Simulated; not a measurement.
**MnPt3: equation of state with PBE**

Crystal: MnPt3.

```
Pt Mn
1.0
     3.90000    0.00000    0.00000
     0.00000    3.90000    0.00000
     0.00000    0.00000    3.90000
Pt Mn
3 1
Direct
  0.50000 0.50000 0.00000
  0.50000 0.00000 0.50000
  0.00000 0.50000 0.50000
  0.00000 0.00000 0.00000
```

- Program: an electronic-structure code
- Task: equation of state
- Functional: PBE
- Potentials or basis: built-in PAW
- Cutoff: 420 eV
- Density cutoff: 1680 eV
- k mesh: 7 × 7 × 7
- Occupations: fermi-dirac, width 0.05 eV
- Spin: collinear spin, ferromagnetic start
- Starting moments: [0.0, 0.0, 0.0, 4.0] μB

- Equilibrium volume: 15.14 Å³/atom
- Bulk modulus: 219 GPa
- Pressure derivative of the bulk modulus: 5.3

Energy against volume, from the lowest point:
| volume (Å³/atom) | energy (meV/atom) |
| --- | --- |
| 13.940 | 77.01 |
| 14.237 | 41.71 |
| 14.533 | 17.97 |
| 14.830 | 4.46 |
| 15.126 | 0.00 |
| 15.423 | 3.53 |
| 15.720 | 14.12 |

All runs of the series together: 66 s on 2 threads of Intel(R) Xeon(R) Processor @ 2.50GHz (Skylake/Cascade Lake), on a shared host.

The run has no spin-orbit coupling, so splittings on Pt are missing. PBE usually gives volumes a little too large and moduli too small.
